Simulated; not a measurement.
**NaCaNb2O6F, one structure, two calculations**

Cell: a Materials Project structure (computed, not necessarily an observed phase), taken as it stands.

```cif
data_NaCaNb2O6F
_symmetry_space_group_name_H-M 'Imma'
_symmetry_Int_Tables_number 74
_cell_length_a 7.4387
_cell_length_b 7.5308
_cell_length_c 10.5755
_cell_angle_alpha 90.000
_cell_angle_beta 90.000
_cell_angle_gamma 90.000
loop_
_atom_site_label
_atom_site_type_symbol
_atom_site_symmetry_multiplicity
_atom_site_Wyckoff_symbol
_atom_site_fract_x
_atom_site_fract_y
_atom_site_fract_z
Na Na 4 c 0.7500 0.2500 0.2500
Ca Ca 4 b 0.0000 0.0000 0.5000
Nb5 Nb 4 a 0.0000 0.5000 0.0000
Nb6 Nb 4 d 0.2500 0.2500 0.7500
O9 O 16 j 0.3034 0.0598 0.6233
O10 O 4 e 0.5000 0.2500 0.4366
O16 O 4 e 0.5000 0.2500 0.8226
F F 4 e 0.0000 0.2500 0.3818
```

One atom of each set is listed; the run and its k-mesh use a cell of 22 atoms with edges of 7.48, 7.48, 7.48 Å.

First run. Computed with an electronic-structure code: DFT, PBE, plane waves and PAW, scalar-relativistic, 420 eV cutoff, Γ-centred 4×4×4 k-points, Fermi–Dirac smearing 0.02 eV.

```json
{"site": "Na", "V_zz (10²¹ V/m²)": "-0.76", "η": "0.18"}
{"site": "Ca", "V_zz (10²¹ V/m²)": "-3.62", "η": "0.12"}
{"site": "Nb5", "V_zz (10²¹ V/m²)": "3.72", "η": "0.51"}
{"site": "Nb6", "V_zz (10²¹ V/m²)": "5.45", "η": "0.28"}
{"site": "O9", "V_zz (10²¹ V/m²)": "-1.22", "η": "0.14"}
{"site": "O10", "V_zz (10²¹ V/m²)": "0.74", "η": "0.73"}
{"site": "O16", "V_zz (10²¹ V/m²)": "-0.56", "η": "0.57"}
{"site": "F", "V_zz (10²¹ V/m²)": "0.76", "η": "0.87"}
```

Second run. The same atoms and settings, except that the functional is r2SCAN and the cutoff is 500 eV.

(1) What does the second run give?

Answers

(1) 

```tsv
site	V_zz	η	change of V_zz
Na	-0.82	0.18	-0.06
Ca	-3.71	0.12	-0.09
Nb5	3.67	0.47	-0.05
Nb6	5.44	0.28	-0.01
O9	-1.30	0.27	-0.08
O10	0.92	0.70	+0.18
O16	-0.70	0.64	-0.14
F	0.60	0.84	-0.16
```

The largest change of V_zz is on O10, from 0.74 to 0.92. In per cent, |V_zz| changes by +7 on Na, +3 on Ca, -1 to 0 on Nb, +7 to +25 on O, -21 on F (all sites that start above 0.5).

Without spin–orbit coupling (the program notes it for Nb) the gradients can shift by some per cent, and by up to a factor of two, as the program warns.
For the first run: The largest force is 0.3 eV/Å, so the atoms aren't at the calculated equilibrium and relaxing them would move these values.
For the second run: At this cell the r2SCAN pressure is -8 GPa, so with r2SCAN the cell would shrink if it were relaxed. The entry's cell may itself be off. The largest force is 0.4 eV/Å, so the atoms aren't at the calculated equilibrium and relaxing them would move these values.

Timing: of two timed runs behind this (inputs of 22 atoms), the shorter needed 43 s of wall time and the longer 77 s, on one thread of Intel Xeon Platinum 8488C (Sapphire Rapids). Launch command: `dft run input.yaml --threads 1 --pin off --max-ram 2560MiB --backend cpu --events-out ev --progress --plain --runs-dir out`. The hosts were shared with other jobs. The program was a development build.
